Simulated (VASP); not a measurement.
Here is a VASP 6.6.1 calculation.

File INCAR:

```
SYSTEM = SbPt
PREC = Accurate ; ENCUT = 520
EDIFF = 1E-7 ; ISMEAR = -1
SIGMA = 0.05 ; LREAL = .FALSE.
LASPH = .TRUE. ; NELM = 80
ALGO = Normal ; ISIF = 2
LWAVE = .FALSE. ; LCHARG = .FALSE.
GGA = PE ; NBANDS = 23
```

Contents of KPOINTS:

```
Automatic mesh
0
G
  8 8 5
  0 0 0
```

Contents of POSCAR:

```
SbPt
1.0
    4.1200000000      0.0000000000      0.0000000000
   -2.0600000000      3.5680246636      0.0000000000
    0.0000000000      0.0000000000      5.4700000000
Pt Sb
2 2
Direct
    0.0017480000      0.0040980000      0.4985630000
   -0.0093240000     -0.0014950000     -0.0040900000
    0.6546710000      0.3216060000      0.7476780000
    0.3315370000      0.6707050000      0.2442160000
```

Potentials or basis: VASP PAW PBE potentials, release 64 (Pt, Sb).

The run is started by

```sh
$ cat potpaw_PBE.64/Pt/POTCAR potpaw_PBE.64/Sb/POTCAR > POTCAR
$ mpirun -np 1 vasp_std > vasp.out
```

(1) Estimate the largest force.

(2) What does it give for the band gap on the k mesh?

(3) Estimate the pressure.

Results:

(1) 0.398 eV/Å.

(2) none (metal or under the smearing width).

(3) 9.3 GPa.

Run time: the PBE single point behind this (4 atoms in its input) took 6.4 min on one MPI rank of AMD EPYC 7R43 (Zen 3). The host was shared with other jobs.
